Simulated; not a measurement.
## Ag3PO4 — ¹⁷O NMR of the central transition

Cell: a computed structure from the Materials Project (it need not be an observed phase).

Space group P-43n (No. 218); a = 6.0141 Å.

```
site  Wyckoff  site symmetry       x       y       z
  Ag       6d           -4..  0.0000  0.5000  0.2500
   P       2a            23.  0.5000  0.5000  0.5000
   O       8e            .3.  0.8513  0.8513  0.8513
```

One atom of each set is listed.

All values are calculated (DFT, r2SCAN, plane waves and PAW, scalar-relativistic, 500 eV cutoff, Γ-centred 4×4×4 k-points, Fermi–Dirac smearing 0.02 eV), not measured.

¹⁷O has I = 5/2 and Q = -25.58 mb (Pyykkö 2018); at 35.2 T its Larmor frequency is ν₀ = 203.3 MHz. Only the quadrupole interaction is simulated: positions count from each site's isotropic chemical shift, and J coupling is left out, as are shift anisotropy and dipolar coupling, which fast spinning averages.

Problem. Simulate the second-order pattern (fast magic-angle spinning, Gaussian broadening 0.04 kHz) of site O (1 P at 1.55 Å; also 6 Ag at 2.37–3.32 Å).

Solution. The calculation gives C_Q = -4.94 MHz and η = 0.00, so ν_Q = 0.742 MHz and the centre of gravity lies at -3.55 ppm (-0.721 kHz).

```json
{"offset (kHz)": "-1.866", "height": "0"}
{"offset (kHz)": "-1.793", "height": "4"}
{"offset (kHz)": "-1.719", "height": "6"}
{"offset (kHz)": "-1.645", "height": "6"}
{"offset (kHz)": "-1.572", "height": "7"}
{"offset (kHz)": "-1.498", "height": "7"}
{"offset (kHz)": "-1.424", "height": "7"}
{"offset (kHz)": "-1.351", "height": "7"}
{"offset (kHz)": "-1.277", "height": "8"}
{"offset (kHz)": "-1.203", "height": "8"}
{"offset (kHz)": "-1.130", "height": "83"}
{"offset (kHz)": "-1.056", "height": "73"}
{"offset (kHz)": "-0.983", "height": "54"}
{"offset (kHz)": "-0.909", "height": "48"}
{"offset (kHz)": "-0.835", "height": "44"}
{"offset (kHz)": "-0.762", "height": "44"}
{"offset (kHz)": "-0.688", "height": "43"}
{"offset (kHz)": "-0.614", "height": "45"}
{"offset (kHz)": "-0.541", "height": "48"}
{"offset (kHz)": "-0.467", "height": "54"}
{"offset (kHz)": "-0.394", "height": "65"}
{"offset (kHz)": "-0.320", "height": "100"}
{"offset (kHz)": "-0.246", "height": "89"}
{"offset (kHz)": "-0.173", "height": "0"}
```

An axis of threefold or higher order runs through O, so V_zz lies along it and η is zero.

The run behind this (16 atoms in its input) needed 47 s on one thread of Arm Neoverse V2. Launch command: `dft run input.yaml --threads 1 --pin off --max-ram 2560MiB --backend cpu --events-out ev --progress --plain --runs-dir out`. The host was shared, and the program was a development build.
